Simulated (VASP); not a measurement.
**CaCd under changes of volume**

One of the cells (28.190 Å³/atom); the others are scaled copies at fixed shape and fractional positions:

```xyz
2
Lattice="3.8345 0.0000 0.0000 0.0000 3.8345 0.0000 0.0000 0.0000 3.8345" Properties=species:S:1:pos:R:3 pbc="T T T"
Cd    1.9172    1.9172    1.9172
Ca    0.0000    0.0000    0.0000
```

The cell comes from a database or a generator and needn't be the stable form of this composition.

| Property | Result |
| --- | --- |
| Program | VASP 6.6.1 |
| Functional | PBE |
| Potentials or basis | VASP PAW PBE potentials, release 64 (Cd, Ca_sv) |
| Cutoff | 520 eV |
| k mesh | 7 × 7 × 7 |
| Occupations | fermi-dirac, width 0.05 eV |
| Spin | no spin polarisation |

```csv
volume (Å³/atom),energy over the lowest point (meV/atom),pressure (GPa)
25.979,27.65,3.7
26.532,16.40,2.8
27.084,8.31,1.9
28.190,?,?
28.743,0.00,-0.2
29.295,1.69,-0.8
```

**Question.** What does the run at 28.190 Å³/atom give?

**Answer.** Energy over the lowest point 0.38 meV/atom; pressure 0.4 GPa.

Worked out: A Birch-Murnaghan fit of order 3 (a polynomial in V^(-2/3)) to the other rows has its minimum at 28.56 Å³/atom with B0 = V·E''(V) = 32 GPa and B' = 4.4. It gives 0.38 meV/atom at 28.190 Å³/atom, against the run's 0.38, and -dE/dV = 0.4 GPa, against 0.4.

Energies are extrapolated to zero smearing.

Run times: 6 timed runs behind this (PBE equation of state; inputs of 2 atoms) took 22 to 33 s of wall time each (median 25 s), on one MPI rank of Intel Xeon Platinum 8375C (Ice Lake). Launch command: `mpirun -np 1 vasp_std > vasp.out`. The hosts were shared with other jobs.
